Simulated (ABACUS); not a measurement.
Crystal: BaO.

```
Ba O
1.0
     0.00000    2.75000    2.75000
     2.75000    0.00000    2.75000
     2.75000    2.75000    0.00000
Ba O
1 1
Direct
  0.00000 0.00000 0.00000
  0.50000 0.50000 0.50000
```

```yaml
Program: ABACUS 3.10.1
Task: relaxation of cell and atoms
Functional: PBE
Potentials_or_basis: PseudoDojo NC SR 0.5 PBE stringent
Cutoff: 1252 eV
Density_cutoff: 5007 eV
Basis: plane waves
k_mesh: 6 × 6 × 6
Occupations: fermi-dirac, width 0.05 eV
Spin: no spin polarisation
```

At the start: pressure 2.8 GPa; volume 20.80 Å³/atom.

Question: How do energy, volume and symmetry change on relaxing?

Answer: Over 3 steps the energy falls by 6.8 meV/atom and the volume is 21.59 Å³/atom (+3.8 %); space group Fm-3m (No. 225, to 0.05 Å).

Step by step:
| step | energy change (eV) | largest force (eV/Å) | pressure (GPa) | volume (Å³) |
| --- | --- | --- | --- | --- |
| 1 | 0.0000 | 0.0000 | 2.84 | 41.59 |
| 2 | -0.0108 | 0.0000 | -1.16 | 43.94 |
| 3 | -0.0136 | 0.0000 | 0.00 | 43.18 |

Final structure:
```xyz
2
Lattice="0.0000 2.7846 2.7846 2.7846 0.0000 2.7846 2.7846 2.7846 0.0000" Properties=species:S:1:pos:R:3 pbc="T T T"
Ba    0.0000    0.0000    0.0000
O     2.7846    2.7846    2.7846
```

Time and hardware: the PBE cell relaxation behind this (2 atoms in its input) took 5.5 s of wall time on 4 MPI ranks of AMD EPYC 9R45 (Zen 5). The command was `OMP_NUM_THREADS=1 mpirun -np 4 abacus > log`. The host was shared, so the time is rough.
